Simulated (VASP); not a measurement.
# CdTe in VASP: one cell, several levels of theory

CdTe built on the zincblende prototype, under -1.0 % equal strain in all directions is computed at one geometry. Runs: PBE, r2SCAN. The results are then set beside those of the unnamed code for the same cell.

The runs shown are made with VASP 6.6.1. PAW datasets, plane waves. Calculated at 0 K for a non-magnetic cell.

**Experimental background.**

**Q: What is the structure, and how large is the cell?**

A: The phase is cubic zinc blende, space group $F\bar{4}3m$, and the compiled cell edge at room temperature is $a = 6.4805 \pm 0.0004$ Å [1]. A static, zero-kelvin cell should be smaller by several thousandths of an ångström, because thermal expansion and zero-point motion both enlarge the measured one; that is well beyond the quoted uncertainty. In a nanocrystalline quantum-dot film on ZMO/CdS, annealed at low temperature, electron microscopy gives a (111) spacing of about $0.369$ nm [13]. This is a little over 1% below the spacing implied by the bulk cell, and is a doubtful guide to the ideal crystal.

**Q: What are the band gap and the nearby optical energies?**

A: The compiled gap is $1.606$ eV at 2 K [3], and the free-exciton binding energy is $10$ meV [6]. An exciton line therefore lies below the gap by that amount. Spin-orbit splitting raises the valence-band top, so a calculation without it should give a gap larger by about $0.3$ eV, other things being equal. Zero-point motion lowers the measured gap further. The $E_1$ transition is put at $3.44$ eV at 77 K and $3.28$ eV at room temperature [5], a fall of $0.16$ eV on warming.

**Q: What are the zone-centre phonons and the dielectric constants?**

A: Compiled room-temperature Raman values are $140$ cm$^{-1}$ for the TO mode and $169$ cm$^{-1}$ for the LO mode [2]. A second compilation has $140$ and $170$ cm$^{-1}$ [5], and infrared reflectivity also gives $140$ cm$^{-1}$ for TO [10]. The static relative permittivity is $10.2$ [4] and the high-frequency constant $7.2$ [7], both at room temperature. With the TO and LO frequencies above, they satisfy the Lyddane–Sachs–Teller relation to within a few per cent. Like the other figures from reference works, these suit a general comparison better than a fine test.

**Q: How stiff is the crystal, and how do its bands respond to shear?**

A: The compiled elastic constants are $C_{11} = 53.3$, $C_{12} = 36.5$ and $C_{44} = 20.4$ GPa [9]. The first two imply a bulk modulus of about $42$ GPa, as also tabulated [8]. For the valence-band shear deformation potential $b$, one paper quotes two earlier experimental results, $-1.05 \pm 0.01$ eV and $1.24$ eV, the second printed without a minus sign [12]. Their magnitudes differ by roughly $0.2$ eV. The same paper describes its own result as close to the first [12].

**Q: What happens under pressure?**

A: In a Bridgman-grown n-type single crystal compressed at room temperature, resistivity, carrier density and mobility change abruptly at about $4$ GPa [11]. The authors assign this to the transition to the rock-salt phase and find it in agreement with X-ray diffraction [11]. An onset seen on compression can lie above the equilibrium pressure that calculated enthalpies give.

Sources

[1] a printed reference work, on crystal structures and unit cells of minerals
[2] a printed reference work, on zone-centre phonons in semiconductors and insulators
[3] a printed reference work, on properties of compound semiconductors and elemental semiconductors
[4] a printed reference work, on semiconductor lattice properties for microwave transistors
[5] a printed reference work, on Raman scattering in narrow gap semiconductors
[6] a printed reference work, on luminescence-related properties of II-VI compound semiconductors
[7] a printed reference work, on mercury cadmium telluride alloy properties for infrared detectors
[8] a printed reference work, on semiconductor families for infrared photodetectors
[9] a printed reference work, on elastic constants of cubic semiconductor crystals
[10] a printed reference work, on infrared lattice optical properties of polar semiconductors
[11] "Hall-effect and resistivity measurements in CdTe and ZnTe at high pressure: Electronic structure of impurities in the zincblende phase and the semi-metallic or metallic character of the high-pressure phases" (2010, arXiv:1009.4304)
[12] "Angle-resolved optically detected magnetic resonance as a tool for strain determination in nanostructures" (2021, arXiv:2106.06451)
[13] "Study on the Aqueous CdTe Quantum Dots Solar Device Deposited by Blade Coating on Magnesium Zinc Oxide Window Layer" (2022, doi:10.3390/nano12091523)

The runs below aren't set against these values.

### Step 1. The system as given

The cell comes from an earlier relaxation with r2SCAN in another program.

Space group F-43m (No. 216), cubic; a = 6.494 Å in the conventional setting, 34.24 Å³ an atom. Cd has 4 Te at 2.81 Å; Te has 4 Cd at 2.81 Å.

Structure file:

Space group F-43m (No. 216). a = 6.494 Å, b = 6.494 Å, c = 6.494 Å, α = 90.00°, β = 90.00°, γ = 90.00°
```json
{"atom": "Cd", "site": "4a", "symmetry": "-43m", "x": "0.0000", "y": "0.0000", "z": "0.0000"}
{"atom": "Te", "site": "4d", "symmetry": "-43m", "x": "0.2500", "y": "0.2500", "z": "0.7500"}
```

### Step 2. PBE at this geometry

INCAR

```
ENCUT = 520.000000
SIGMA = 0.020000
EDIFF = 1.00e-07
GGA = PE
PREC = Accurate
IBRION = -1
ISIF = 2
ISMEAR = -1
NBANDS = 16
NELM = 120
NSW = 0
LASPH = .TRUE.
LCHARG = .FALSE.
LWAVE = .FALSE.
LREAL = .FALSE.
```

KPOINTS

```
KPOINTS created by Atomic Simulation Environment
0
Gamma
6 6 6
0 0 0
```

KPOINTS_OPT

```
special points
6
Reciprocal
0.0000000000 0.0000000000 0.0000000000 1
-0.5000000000 -0.5000000000 0.0000000000 1
-0.3750000000 -0.3750000000 0.2500000000 1
-0.3750000000 0.0000000000 0.3750000000 1
0.0000000000 0.0000000000 0.5000000000 1
-0.5000000000 -0.2500000000 0.2500000000 1
```

POSCAR

```
Cd Te
 1.0000000000000000
     0.0000000000000000    3.2471555649999999    3.2471555649999999
     3.2471555649999999    0.0000000000000000    3.2471555649999999
     3.2471555649999999    3.2471555649999999    0.0000000000000000
 Cd  Te
   1   1
Cartesian
  0.0000000000000000  0.0000000000000000  0.0000000000000000
  1.6235777825000000  1.6235777825000000  1.6235777825000000
```

The run uses the recommended PBE PAW datasets (18 valence electrons a neutral cell).

On the command line:

```sh
$ mpirun -np 1 vasp_std
```

Printed to the terminal (iteration lines stand in OSZICAR):

```text
POSCAR found type information on POSCAR CdTe
 POSCAR found :  2 types and       2 ions
 LDA part: xc-table for (Slater+PW92), standard interpolation
 POSCAR, INCAR and KPOINTS ok, starting setup
 FFT: planning ... GRIDC
 FFT: planning ... GRID_SOFT
 FFT: planning ... GRID
 WAVECAR not read
 entering main loop
 Start KPOINTS_OPT (optional k-point list driver)
k-point batch [1-6\6]
```

OSZICAR:

```text
N       E                     dE             d eps       ncg     rms          rms(c)
DAV:   1     0.999780656588E+02    0.99978E+02   -0.82941E+03   512   0.972E+02
DAV:   2    -0.155788111007E+01   -0.10154E+03   -0.96383E+02   608   0.236E+02
DAV:   3    -0.497789112838E+01   -0.34200E+01   -0.34158E+01   648   0.452E+01
DAV:   4    -0.500780569860E+01   -0.29915E-01   -0.29914E-01   752   0.368E+00
DAV:   5    -0.500787259600E+01   -0.66897E-04   -0.66897E-04   648   0.168E-01    0.554E+00
DAV:   6    -0.479111379824E+01    0.21676E+00   -0.37005E-01   608   0.730E+00    0.453E+00
DAV:   7    -0.477540881194E+01    0.15705E-01   -0.10691E-01   584   0.212E+00    0.173E+00
DAV:   8    -0.477633850930E+01   -0.92970E-03   -0.10860E-02   600   0.118E+00    0.467E-01
DAV:   9    -0.477666443976E+01   -0.32593E-03   -0.94836E-04   576   0.324E-01    0.110E-01
DAV:  10    -0.477672459122E+01   -0.60151E-04   -0.11251E-04   616   0.101E-01    0.557E-02
DAV:  11    -0.477676393654E+01   -0.39345E-04   -0.78605E-05   576   0.577E-02    0.367E-02
DAV:  12    -0.477676302573E+01    0.91081E-06   -0.30769E-06   656   0.146E-02    0.232E-02
DAV:  13    -0.477676273255E+01    0.29318E-06   -0.65121E-07   616   0.396E-03    0.128E-02
DAV:  14    -0.477676283938E+01   -0.10683E-06   -0.10978E-06   600   0.620E-03    0.682E-03
DAV:  15    -0.477676287817E+01   -0.38788E-07   -0.69541E-08   568   0.220E-03
   1 F= -.47767629E+01 E0= -.47767629E+01  d E =-.907565E-10
       N       E                     dE             ncg
DAV:   1     0.723885907826E+03   -0.28045E+04      192
DAV:   2     0.134907188873E+03   -0.58898E+03      224
DAV:   3     0.112499276515E+03   -0.22408E+02      248
DAV:   4     0.112320983693E+03   -0.17829E+00      288
DAV:   5     0.112319872479E+03   -0.11112E-02      272
DAV:   6     0.112319838973E+03   -0.33506E-04      280
DAV:   7     0.112319837867E+03   -0.11057E-05      240
DAV:   8     0.112319837825E+03   -0.42208E-07      184
```

The lines after F= are the extra pass for the points of KPOINTS_OPT, at fixed density; their E is not a total energy.

From OUTCAR:

```text
k-points           NKPTS =     16   k-points in BZ     NKDIM =     16   number of bands    NBANDS=     16

   NELECT =      18.0000    total number of electrons

   dimension x,y,z NGX =    36 NGY =   36 NGZ =   36
   dimension x,y,z NGXF=    72 NGYF=   72 NGZF=   72

  energy-cutoff  :      520.00
  volume of cell :       68.48
      direct lattice vectors                 reciprocal lattice vectors
     0.000000000  3.247155565  3.247155565    -0.153980920  0.153980920  0.153980920
     3.247155565  0.000000000  3.247155565     0.153980920 -0.153980920  0.153980920
     3.247155565  3.247155565  0.000000000     0.153980920  0.153980920 -0.153980920

 k-points in reciprocal lattice and weights: KPOINTS created by Atomic Simulation Env
   0.00000000  0.00000000  0.00000000       0.005
   0.16666667  0.00000000  0.00000000       0.037
   0.33333333  0.00000000  0.00000000       0.037
   0.50000000  0.00000000  0.00000000       0.019
   0.16666667  0.16666667  0.00000000       0.028
   0.33333333  0.16666667  0.00000000       0.111
   0.50000000  0.16666667  0.00000000       0.111
  -0.33333333  0.16666667  0.00000000       0.111
[... 8 more k-points ...]

 E-fermi :   2.6772

 k-point     1 :       0.0000    0.0000    0.0000
  band No.  band energies     occupation
      1      -8.8429      2.00000
      2      -5.9750      2.00000
      3      -5.9750      2.00000
      4      -5.9750      2.00000
      5      -5.7193      2.00000
      6      -5.7193      2.00000
      7       2.2944      2.00000
      8       2.2944      2.00000
      9       2.2944      2.00000
     10       3.0454      0.00000
     11       6.8984      0.00000
     12       6.8984      0.00000
     13       6.8984      0.00000
     14       9.7495      0.00000
     15      11.6394      0.00000
     16      11.6394      0.00000

 k-point     2 :       0.1667    0.0000    0.0000
  band No.  band energies     occupation
      1      -8.7447      2.00000
      2      -5.9567      2.00000
      3      -5.9567      2.00000
      4      -5.8921      2.00000
      5      -5.7204      2.00000
      6      -5.7204      2.00000
      7       0.5639      2.00000
      8       2.0692      2.00000
      9       2.0692      2.00000
     10       4.1379      0.00000
     11       7.0189      0.00000
     12       7.2337      0.00000
     13       7.2337      0.00000
     14      10.7332      0.00000
     15      10.7670      0.00000
     16      10.7670      0.00000

 k-point     3 :       0.3333    0.0000    0.0000
  band No.  band energies     occupation
      1      -8.5486      2.00000
      2      -5.9252      2.00000
      3      -5.9252      2.00000
      4      -5.7165      2.00000
      5      -5.7165      2.00000
      6      -5.6158      2.00000
      7      -1.2635      2.00000
      8       1.6921      2.00000
      9       1.6921      2.00000
     10       4.2144      0.00000
     11       7.5175      0.00000
     12       7.5175      0.00000
     13       8.5479      0.00000
     14      10.3724      0.00000
     15      11.1709      0.00000
     16      11.1709      0.00000

 k-point     4 :       0.5000    0.0000    0.0000
  band No.  band energies     occupation
      1      -8.4527      2.00000
      2      -5.9129      2.00000
      3      -5.9129      2.00000
      4      -5.7105      2.00000
      5      -5.7105      2.00000
      6      -5.3713      2.00000
      7      -2.0961      2.00000
      8       1.5283      2.00000
      9       1.5283      2.00000
     10       4.1061      0.00000
     11       7.4831      0.00000
     12       7.4831      0.00000
     13       9.3735      0.00000
     14      10.9236      0.00000
     15      12.5886      0.00000
     16      12.5886      0.00000

 k-point     5 :       0.1667    0.1667    0.0000
  band No.  band energies     occupation
      1      -8.7123      2.00000
      2      -5.9381      2.00000
      3      -5.9381      2.00000
      4      -5.8925      2.00000
      5      -5.7271      2.00000
      6      -5.7118      2.00000
      7       0.5571      2.00000
      8       1.6965      2.00000
      9       1.6965      2.00000
     10       4.7711      0.00000
     11       6.0179      0.00000
     12       7.8406      0.00000
     13       7.8406      0.00000
     14       9.4829      0.00000
     15      11.4829      0.00000
     16      11.8788      0.00000

[... the tables of k-points 6 to 16 left out ...]

  Total        1.0378613      1.0378613      1.0378613     -0.0000000      0.0000000      0.0000000
  in kB       24.2834619     24.2834619     24.2834619     -0.0000000      0.0000000      0.0000000
  external PRESSURE =      24.2834619 kB  Pullay stress =       0.0000000 kB

 POSITION                                       TOTAL-FORCE (eV/Angst)
 -----------------------------------------------------------------------------------
      0.00000      0.00000      0.00000         0.000000      0.000000      0.000000
      1.62358      1.62358      1.62358        -0.000000     -0.000000     -0.000000
 -----------------------------------------------------------------------------------
    total drift:                               -0.000000     -0.000000     -0.000000

  FREE ENERGIE OF THE ION-ELECTRON SYSTEM (eV)
  ---------------------------------------------------
  free  energy   TOTEN  =        -4.7767628782 eV

  energy  without entropy=       -4.7767628781  energy(sigma->0) =       -4.77676288
```

Hardware: 1 MPI rank of Intel Xeon Platinum 8488C, shared host.

The levels at the points of KPOINTS_OPT are read from vasprun.xml.

Near the gap, in eV above the top of the last filled band v; c is the band after it:

```
point    v−1      v     c   c+1
    Γ   0.00   0.00  0.75  4.60
    X  -1.84  -1.84  2.62  2.67
    U  -2.53  -1.53  2.90  4.51
    K  -2.53  -1.53  2.90  4.51
    L  -0.77  -0.77  1.81  5.19
    W  -2.30  -2.17  4.23  4.68
```

PBE gives a direct gap of 0.75 eV at Γ. The pressure is 2.43 GPa; the forces vanish within 0.01 eV/Å.

[end of part 1 of 2]

Wall times with 2 atoms in the input: PBE single point, 23 s; r2SCAN single point, 75 s. They ran on one MPI rank of Intel Xeon Platinum 8488C. The times give a sense of scale, and aren't a controlled comparison. The machines were shared with other jobs.
